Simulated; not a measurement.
Crystal: BaMn2Sb2.

```
CELL_PARAMETERS angstrom
-2.26515 2.26515 6.47191
2.26515 -2.26515 6.47191
2.26515 2.26515 -6.47191
ATOMIC_POSITIONS crystal
Ba 0.00000 0.00000 0.00000
Sb 0.36377 0.36377 0.00000
Sb 0.63623 0.63623 0.00000
Mn 0.25000 0.75000 0.50000
Mn 0.75000 0.25000 0.50000
```

The cell is a database's computed one.

Base run:

- Program: an electronic-structure code
- Functional: PBEsol
- Potentials or basis: built-in PAW
- Cutoff: 420 eV (not typed: the program's choice for these potentials)
- k mesh: 6 × 6 × 6
- Occupations: fermi-dirac, width 0.05 eV
- Spin: non-collinear spin, ferromagnetic start, spin-orbit coupling
- Starting moments: [[0.0, 0.0, 0.0], [0.0, 0.0, 0.0], [0.0, 0.0, 0.0], [2.309, 2.309, 2.309], [2.309, 2.309, 2.309]] μB

Its results: band gap on the k mesh none (metal or under the smearing width); pressure -2.7 GPa; net moment 7.71 μB per cell; largest force 0.117 eV/Å.

Task: The run is repeated on the same cell with these changes: functional from PBEsol to r2SCAN; cutoff from 420 eV (not typed: the program's choice for these potentials) to 500 eV (not typed: the program's choice for these potentials). What comes out?

Result: Band gap on the k mesh none (metal or under the smearing width); pressure 2.6 GPa; net moment 8.66 μB per cell; largest force 0.334 eV/Å.

Caveats: only a ferromagnetic start was run, and an antiferromagnetic order may lie lower in energy; the PAW data sets come from PBE, with cores solved anew for the run's functional, which leaves a small shift of forces and pressure; the thresholds are loose for stress (some runs); the magnetic or orbital state may not be the lowest (some runs).

Wall time of the runs with 5 atoms in the input: PBEsol band structure with spin-orbit coupling, 21 min; r2SCAN band structure with spin-orbit coupling, 32 min. They ran on 2 threads of Intel Xeon at 2.5 GHz (Skylake/Cascade Lake). Launch command: `dft run input.yaml --threads 2 --pin off --max-ram 5632MiB --backend cpu --events-out ev --progress --plain --runs-dir out`. This isn't a like-for-like benchmark. The hosts were shared, and the program was a development build.
